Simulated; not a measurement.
Runs of the program on Mo2N. The structure is tetragonal, space group I4_1/amd (No. 141). Conventional cell: a = 4.200 Å, b = 4.200 Å, c = 8.000 Å, α = 90.00°, β = 90.00°, γ = 90.00°. Mo (site symmetry 2mm) is surrounded by 3 N at 2.06 to 2.10 Å. N (site symmetry -4m2) is surrounded by 6 Mo at 2.06 to 2.10 Å.

```tsv
task	level	U	cell	cutoff (eV)	hubbard projectors	double counting	target pressure (GPa)	gap on the mesh (eV)	pressure (GPa)	relaxed volume (Å³/atom)	largest force (eV/Å)
projected density of states	r2SCAN+U	Mo d U = 2 eV	as given	500	ortho-atomic (the default)	fll (the default)	-	none	8.0	-	0.68
relaxation of cell and atoms	PBEsol	-	relaxed	420	-	-	-	none	0.0	11.77	-
projected density of states	r2SCAN	-	as given	500	-	-	-	none	7.7	-	(a)
projected density of states	r2SCAN+U	Mo d U = 4 eV	as given	500	ortho-atomic (the default)	fll (the default)	-	none	8.9	-	0.92
relaxation of cell and atoms	revPBE	-	relaxed	420	-	-	-	none	0.0	12.22	-
projected density of states	r2SCAN+U	Mo d U = 1 eV	as given	500	ortho-atomic (the default)	fll (the default)	-	none	(b)	-	0.60
relaxation of cell and atoms	r2SCAN	-	relaxed	500	-	-	0	none	0.0	11.96	-
relaxation of cell and atoms	r2SCAN	-	relaxed to 30 GPa	500	-	-	30	none	30.0	-	-
```

Alike in all rows: potentials or basis built-in PAW; no spin polarisation; k mesh 9 × 9 × 9; smearing fermi-dirac 0.05 eV.

Question: Estimate the missing entries.

Answer: (a) 0.52; (b) 7.8.

Caveats: the PAW data sets come from PBE, with cores solved anew for the run's functional, which leaves a small shift of forces and pressure; the plane-wave basis is chosen anew once the cell has moved, so the energies of steps on either side of that aren't comparable (some runs); U without spin polarisation on a metal has little footing (some runs).

A k mesh can miss the band edges, and the runs leave out spin-orbit coupling on Mo.

A gap of «none» marks a metal or a gap under the smearing width.

Cost: 8 timed runs behind this (inputs of 6 atoms) took 38 s to 1.8 min of wall time each (median 57 s), on 2 threads of Arm Neoverse V1. For example: PBEsol cell relaxation, 38 s; revPBE cell relaxation, 60 s; r2SCAN cell relaxation (2 runs), 92 s to 1.8 min each. Launch command: `dft run input.yaml --threads 2 --pin off --max-ram 5632MiB --backend cpu --events-out ev --progress --plain --runs-dir out`. Each time covers all that its run computed. The hosts were shared with other jobs. The program was a development build.
